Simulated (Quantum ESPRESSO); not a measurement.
Write the native input for Quantum ESPRESSO 7.5 that does the following.

| Item | Value |
| --- | --- |
| Task | single point |
| Functional | PBE0 |
| Potentials or basis | SG15 PBE 1.2 |
| Cutoff | 626 eV |
| Density cutoff | 2503 eV |
| k mesh | 4 × 4 × 4 |
| Occupations | fermi-dirac, width 0.05 eV |
| Spin | no spin polarisation |
| Share of exact exchange | 0.5 |
| q mesh for exact exchange | 4 × 4 × 4 |
| Cutoff for exact exchange | 1251.72 eV |
| Mixing beta | 0.5 |
| Most SCF iterations | 120 |
| SCF threshold | 1e-07 Ry |

The system is Rb.

```
Rb
1.0
    -2.80250    2.80250    2.80250
     2.80250   -2.80250    2.80250
     2.80250    2.80250   -2.80250
Rb
1
Direct
  0.00000 0.00000 0.00000
```

One way to write it, as run:

pw.in

```
&CONTROL
  calculation = 'scf'
  prefix = 'pwscf'
  outdir = './tmp'
  pseudo_dir = './pseudo'
  tprnfor = .true.
  disk_io = 'low'
/
&SYSTEM
  ibrav = 0
  A = 4.85407239
  nat = 1
  ntyp = 1
  ecutwfc = 46
  nbnd = 9
  input_dft = 'pbe0'
  occupations = 'smearing'
  smearing = 'fd'
  degauss = 0.00367493
  nqx1 = 4
  nqx2 = 4
  nqx3 = 4
  ecutfock = 92
  exx_fraction = 0.5
/
&ELECTRONS
  conv_thr = 1d-07
  electron_maxstep = 120
  mixing_beta = 0.5
  adaptive_thr = .true.
/
ATOMIC_SPECIES
Rb    85.4678 Rb_ONCV_PBE-1.2.upf
CELL_PARAMETERS alat
  -0.5773502690    0.5773502690    0.5773502690
   0.5773502690   -0.5773502690    0.5773502690
   0.5773502690    0.5773502690   -0.5773502690
ATOMIC_POSITIONS alat
Rb     0.0000000000    0.0000000000    0.0000000000
K_POINTS automatic
4 4 4 0 0 0
```

pp_density.in

```
&INPUTPP
  prefix = 'pwscf'
  outdir = './tmp'
  filplot = 'density.dat'
  plot_num = 0
/
&PLOT
  nfile = 1
  filepp(1) = 'density.dat'
  iflag = 3
  output_format = 6
  fileout = 'density.cube'
/
```

pp_potential.in

```
&INPUTPP
  prefix = 'pwscf'
  outdir = './tmp'
  filplot = 'potential.dat'
  plot_num = 11
/
&PLOT
  nfile = 1
  filepp(1) = 'potential.dat'
  iflag = 3
  output_format = 6
  fileout = 'potential.cube'
/
```

pp_elf.in

```
&INPUTPP
  prefix = 'pwscf'
  outdir = './tmp'
  filplot = 'elf.dat'
  plot_num = 8
/
&PLOT
  nfile = 1
  filepp(1) = 'elf.dat'
  iflag = 3
  output_format = 6
  fileout = 'elf.cube'
/
```

Potentials or basis: SG15 PBE 1.2.

The run is started by

```bash
$ OMP_NUM_THREADS=1 mpirun -n 2 pw.x -nk 2 -in pw.in > pw.out
$ OMP_NUM_THREADS=1 mpirun -n 1 pp.x -in pp_density.in > pp_density.out
$ OMP_NUM_THREADS=1 mpirun -n 1 pp.x -in pp_potential.in > pp_potential.out
$ OMP_NUM_THREADS=1 mpirun -n 1 pp.x -in pp_elf.in > pp_elf.out
```

Results of the run:

| Item | Value |
| --- | --- |
| Band gap on the k mesh | none (metal or under the smearing width) |

Caveat: the k mesh is coarse (spacing up to 0.40 Å⁻¹), so the values aren't converged, least of all with exact exchange; the mesh is coarse for exact exchange, which widens gaps.

Run time: 52 s on 2 MPI ranks on Intel(R) Xeon(R) 6975P-C (Granite Rapids), with other jobs on the host, peak memory 0.5 GiB a rank.
